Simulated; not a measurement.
P4S5 under strains and displacements

Theory: DFT PBE+D3(BJ), scalar-relativistic, plane waves, PAW.

Cutoff 420 eV; k points 6×4×6 on the computed 18-atom cell (Γ-centred); Gaussian smearing, width 0.02 eV; no spin polarisation.

Reference cell:

```
P S
1.0
     6.38900    0.00000    0.00000
     0.00000   10.96600    0.00000
    -2.86259    0.00000    5.96132
P S
8 10
Direct
  0.42140 0.14580 0.85750
  0.57860 0.64580 0.14250
  0.57860 0.85420 0.14250
  0.42140 0.35420 0.85750
  0.87060 0.25000 0.77140
  0.12940 0.75000 0.22860
  0.28510 0.25000 0.33880
  0.71490 0.75000 0.66120
  0.22310 0.10530 0.51580
  0.77690 0.60530 0.48420
  0.77690 0.89470 0.48420
  0.22310 0.39470 0.51580
  0.76730 0.10530 0.91790
  0.23270 0.60530 0.08210
  0.23270 0.89470 0.08210
  0.76730 0.39470 0.91790
  0.64490 0.25000 0.42190
  0.35510 0.75000 0.57810
```

Each variant moves atoms of this cell by the vectors given, if any (Å), and then applies a symmetric strain (tensor components, Cartesian axes). The reference cell isn't relaxed at this level. Energies are per atom at zero smearing, counted from the reference cell. Pressure is positive in compression.

1. strain (xx yy zz yz xz xy, %) -9.14 0.34 -0.63 0.00 2.34 0.00; moves: P1 (0.038, -0.046, 0.079); P2 (-0.038, -0.046, -0.079); P3 (-0.038, 0.046, -0.079); P4 (0.038, 0.046, 0.079); P5 (0.011, 0.000, -0.060); P6 (-0.011, 0.000, 0.060); P7 (-0.008, 0.000, 0.021); P8 (0.008, 0.000, -0.021); S9 (0.008, -0.025, 0.020); S10 (-0.008, -0.025, -0.020); S11 (-0.008, 0.025, -0.020); S12 (0.008, 0.025, 0.020); S13 (0.001, 0.023, -0.005); S14 (-0.001, 0.023, 0.005); S15 (-0.001, -0.023, 0.005); S16 (0.001, -0.023, -0.005); S17 (-0.011, 0.000, -0.071); S18 (0.011, 0.000, 0.071)
2. strain (xx yy zz yz xz xy, %) 0.28 0.02 0.52 1.15 1.91 2.00; moves: P1 (0.043, -0.016, -0.061); P2 (-0.067, 0.093, -0.103); P3 (0.121, 0.129, 0.024); P4 (-0.064, 0.038, -0.066); P5 (0.014, -0.163, -0.052); P6 (-0.094, -0.039, 0.001); P7 (-0.032, 0.024, 0.016); P8 (0.148, 0.098, 0.025); S9 (-0.037, 0.041, 0.200); S10 (0.024, 0.014, 0.059); S11 (-0.001, -0.045, 0.109); S12 (-0.042, 0.087, -0.003); S13 (0.146, 0.010, -0.050); S14 (-0.106, -0.159, -0.124); S15 (0.160, 0.008, 0.072); S16 (-0.167, -0.065, 0.116); S17 (0.056, -0.058, -0.022); S18 (-0.103, 0.003, -0.142)
3. strain (xx yy zz yz xz xy, %) 1.16 -5.24 6.35 0.00 -0.47 0.00; moves: P1 (-0.003, 0.003, 0.006); P2 (0.003, 0.003, -0.006); P3 (0.003, -0.003, -0.006); P4 (-0.003, -0.003, 0.006); P5 (0.032, 0.000, 0.021); P6 (-0.032, 0.000, -0.021); P7 (-0.018, 0.000, 0.022); P8 (0.018, 0.000, -0.022); S9 (0.025, 0.024, 0.015); S10 (-0.025, 0.024, -0.015); S11 (-0.025, -0.024, -0.015); S12 (0.025, -0.024, 0.015); S13 (0.015, 0.002, -0.024); S14 (-0.015, 0.002, 0.024); S15 (-0.015, -0.002, 0.024); S16 (0.015, -0.002, -0.024); S17 (-0.021, 0.000, 0.028); S18 (0.021, 0.000, -0.028)
4. strain (xx yy zz yz xz xy, %) 3.89 7.94 2.64 0.00 4.00 0.00; moves: P1 (-0.247, 0.153, -0.074); P2 (0.247, 0.153, 0.074); P3 (0.247, -0.153, 0.074); P4 (-0.247, -0.153, -0.074); P5 (0.253, 0.000, 0.012); P6 (-0.253, 0.000, -0.012); P7 (-0.026, 0.000, -0.126); P8 (0.026, 0.000, 0.126); S9 (-0.142, 0.061, 0.194); S10 (0.142, 0.061, -0.194); S11 (0.142, -0.061, -0.194); S12 (-0.142, -0.061, 0.194); S13 (-0.124, -0.226, -0.136); S14 (0.124, -0.226, 0.136); S15 (0.124, 0.226, 0.136); S16 (-0.124, 0.226, -0.136); S17 (-0.033, 0.000, -0.087); S18 (0.033, 0.000, 0.087)
5. strain (xx yy zz yz xz xy, %) -3.13 -3.20 -2.49 -0.39 -0.46 -0.50; moves: P1 (0.022, -0.016, 0.024); P2 (-0.014, -0.041, 0.021); P3 (-0.019, 0.016, -0.009); P4 (-0.008, 0.007, -0.029); P5 (-0.009, 0.043, 0.014); P6 (-0.013, 0.000, -0.002); P7 (0.002, -0.005, -0.003); P8 (0.025, -0.010, -0.007); S9 (0.015, -0.004, 0.000); S10 (0.024, -0.004, -0.015); S11 (0.006, -0.013, 0.005); S12 (0.039, 0.012, -0.006); S13 (-0.002, -0.021, 0.020); S14 (-0.006, 0.004, -0.002); S15 (-0.022, 0.005, -0.017); S16 (0.019, 0.009, 0.015); S17 (-0.013, 0.005, 0.006); S18 (-0.044, 0.014, -0.013)

The reference cell has pressure 0.86 GPa, largest force 0.400 eV/Å and gap 2.25 eV.

```
result  ΔE (meV/atom) P (GPa) largest force (eV/Å) gap on mesh (eV)
     A           53.0     7.75                  1.91              2.29
     B          177.6    10.34                  5.23              1.71
     C          428.9    -4.97                  3.85              0.89
     D           69.6     0.83                  1.97              1.12
     E          134.5     1.34                  4.38              1.47
```

**Question.** Which variant gave which result?

**Answer.** A is 5, B is 1, C is 4, D is 3, E is 2. The pressure falls as the cell grows: from the smallest volume to the largest the variants are 1, 5, 2, 3, 4.

Cost: 6 runs of about 16 core-minutes in all, on Arm Neoverse V2 (shared hosts).